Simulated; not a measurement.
# Calculated ⁹⁷Mo nuclear quadrupole resonance for Mo2N

Cell: an entry of the Crystallography Open Database (COD), ions relaxed with PBE at fixed cell.

```cif
data_Mo2N
_symmetry_space_group_name_H-M 'I4_1/amd:1'
_symmetry_Int_Tables_number 141
_cell_length_a 4.2000
_cell_length_b 4.2000
_cell_length_c 8.0000
_cell_angle_alpha 90.000
_cell_angle_beta 90.000
_cell_angle_gamma 90.000
loop_
_atom_site_label
_atom_site_type_symbol
_atom_site_symmetry_multiplicity
_atom_site_Wyckoff_symbol
_atom_site_fract_x
_atom_site_fract_y
_atom_site_fract_z
Mo Mo 8 e 0.0000 0.0000 0.2610
N N 4 a 0.0000 0.0000 0.0000
```

One atom of each set is listed; the run and its k-mesh use a cell of 6 atoms with edges of 4.98, 4.98, 4.98 Å.

Computed with an electronic-structure code: DFT, PBE, plane waves and PAW, scalar-relativistic, 420 eV cutoff, Γ-centred 16×16×16 k-points, Fermi–Dirac smearing 0.05 eV.

⁹⁷Mo: I = 5/2, Q = 255.0 mb (year-2017 value). Static lattice, zero field.

(1) The simulated lines lie at 4.84, 8.23 MHz. What are |C_Q|, η and |V_zz| at Mo?

Answers

(1) For I = 5/2 and η = 0 the lines are 3|C_Q|/20 and twice that; η pulls their ratio below 2. Here |C_Q| = 28.2 MHz, η = 0.38 and |V_zz| = 4.57 × 10²¹ V/m². The calculation gives V_zz negative; the lines don't show the sign. The site has 3 N at 2.09–2.10 Å.

At Mo V_zz stands upright on the plane through its three neighbours (within 1°).

At this cell the PBE pressure is 9 GPa, so with PBE the cell would grow if it were relaxed. With no gap above 0.1 eV, as in a metal, the gradients can converge slowly in k. Without spin–orbit coupling (the program notes it for Mo) the gradients can shift by some per cent, and by up to a factor of two, as the program warns.

Run time: the run behind this (6 atoms in its input) took 1.9 min of wall time on one thread of Intel Xeon 6975P-C (Granite Rapids), with a peak memory of 1.1 GiB. Command: `dft run input.yaml --threads 1 --pin off --max-ram 3072MiB --backend cpu --events-out ev --progress --plain --runs-dir out`. The host was shared, and the program was a development build.
